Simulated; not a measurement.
Input and command of a calculation (plane waves; scalar-relativistic PAW potentials unless the input names others):

```yaml
crystal:
  lattice:
    - [0.0, 3.7529676012, 3.7529676012]
    - [3.7529676012, 0.0, 3.7529676012]
    - [3.7529676012, 3.7529676012, 0.0]
  atoms:
    - { symbol: Sr, position: [0.0, 0.0, 0.0] }
    - { symbol: Sr, position: [0.25, 0.25, 0.25] }
    - { symbol: Ir, position: [0.625, 0.625, 0.625] }
    - { symbol: Ir, position: [0.125, 0.625, 0.625] }
    - { symbol: Ir, position: [0.625, 0.625, 0.125] }
    - { symbol: Ir, position: [0.625, 0.125, 0.625] }
basis:
  ecutwfc: "300 eV"
kpoints:
  mp_grid: { grid: [8, 8, 8] }
hamiltonian:
  xc: pbe
scf:
  occupations: { method: gaussian, width: 0.1 }
output:
  forces: true
  eigenvalues: true
  stress: true
```

```bash
dft run input.yaml --threads 2 --pin off --max-ram 5120MiB --backend cpu --events-out ev --progress --plain --runs-dir out
```

Abridged log:
```
Warning: basis.ecutwfc = 300 eV is below the records' recommended 420 eV, and the density's cutoff is lower with it unless basis.ecutrho_ratio is high enough to keep the records' density cutoff: compare with a run at a higher cutoff
Basis set: ecut = 300 eV, 1243 PW (Γ), exchange–correlation on 60×60×60 points (8 copies of the dense FFT grid, shifted against one another)
Bands: 53, of which v1, the nominal top of the filled ones, is band 44 counted from 1 (43 counted from 0)
Symmetry: 48 space group operations
k-points: 29 of 512
SCF iter   1: F=—  HF=-54830.019087 eV  |F-HF|=—  |Δ(HF+E_count)|=         —  Δρ=8.86e-3  dr2=2.13e-2  ethr=1.77e-3  ⟨swp⟩=8.3  Hψ=6294  notcnv=0  defer=1
SCF iter   2: F=—  HF=-54830.021159 eV  |F-HF|=—  |Δ(HF+E_count)|=   2.07e-3  Δρ=4.57e-3  dr2=5.69e-3  ethr=2.42e-5  ⟨swp⟩=2.3  Hψ=2555  notcnv=0  defer=5
SCF iter   3: F=—  HF=-54830.020860 eV  |F-HF|=—  |Δ(HF+E_count)|=   2.99e-4  Δρ=8.21e-4  dr2=5.58e-4  ethr=6.47e-6  ⟨swp⟩=2.0  Hψ=2745  notcnv=0  defer=5
SCF iter   4: F=—  HF=-54830.020796 eV  |F-HF|=—  |Δ(HF+E_count)|=   6.37e-5  Δρ=3.11e-4  dr2=1.06e-4  ethr=6.34e-7  ⟨swp⟩=1.1  Hψ=1478  notcnv=0  defer=5
SCF iter   5: F=—  HF=-54830.020780 eV  |F-HF|=—  |Δ(HF+E_count)|=   1.58e-5  Δρ=3.60e-5  dr2=1.67e-6  ethr=1.20e-7  ⟨swp⟩=2.0  Hψ=1977  notcnv=0  defer=5
SCF iter   6: F=—  HF=-54830.020778 eV  |F-HF|=—  |Δ(HF+E_count)|=   1.92e-6  Δρ=1.10e-5  dr2=3.28e-7  ethr=1.90e-9  ⟨swp⟩=2.0  Hψ=1842  notcnv=0  defer=5
SCF iter   7: F=-54830.020778 eV  HF=-54830.020778 eV  |F-HF|=3.72e-8  |Δ(HF+E_count)|=   5.86e-8  Δρ=3.53e-6  dr2=4.29e-8  ethr=1.14e-10  ⟨swp⟩=9.0  Hψ=5721  notcnv=0
SCF 1 converged in 7 iterations: F = -54830.020778 eV  dr2 = 4.29e-8
SCF converged after 7 iterations
Free energy (F): -54830.020778 eV
Harris-Foulkes:  -54830.020778 eV  (|F-HF|=3.72e-8)
Internal energy: -54829.989906 eV  (E = F + TS)
E sigma→0 (E₀):  -54830.005342 eV
Entropy (-TS):   -0.030872 eV (-5.145 meV/atom)
Fermi energy:    18.736791 eV
--- Forces (eV/Å), atoms counted from 1 ---
  atom   1  Sr     0.00000000     0.00000000     0.00000000
  atom   2  Sr     0.00000000     0.00000000     0.00000000
  atom   3  Ir     0.00000000     0.00000000     0.00000000
  atom   4  Ir     0.00000000     0.00000000     0.00000000
  atom   5  Ir     0.00000000     0.00000000     0.00000000
  atom   6  Ir     0.00000000     0.00000000     0.00000000
--- Stress (GPa, compression-positive) ---
       17.713565       0.000000       0.000000
        0.000000      17.713565       0.000000
        0.000000       0.000000      17.713565
  P = ⅓ Tr σ = 17.7136 GPa (177.136 kbar)
```

Apart from outputs and empty bands, the input differs from a reference run on usual settings in basis.ecutwfc: 420 → "300 eV". The reference, at the same geometry (not necessarily relaxed), gave pressure 17.47 GPa, largest force 0.000 eV/Å, no gap on the mesh. This run converged in 7 SCF iterations (reference: 6) with an energy at zero smearing 116 meV/atom above the reference's, pressure 17.71 GPa, largest force 0.000 eV/Å, no gap on the mesh. Its cutoff is looser than usual, and the result moved.

It took 2.2 s on 2 threads of Arm Neoverse V2 (shared host), peak memory 0.37 GiB.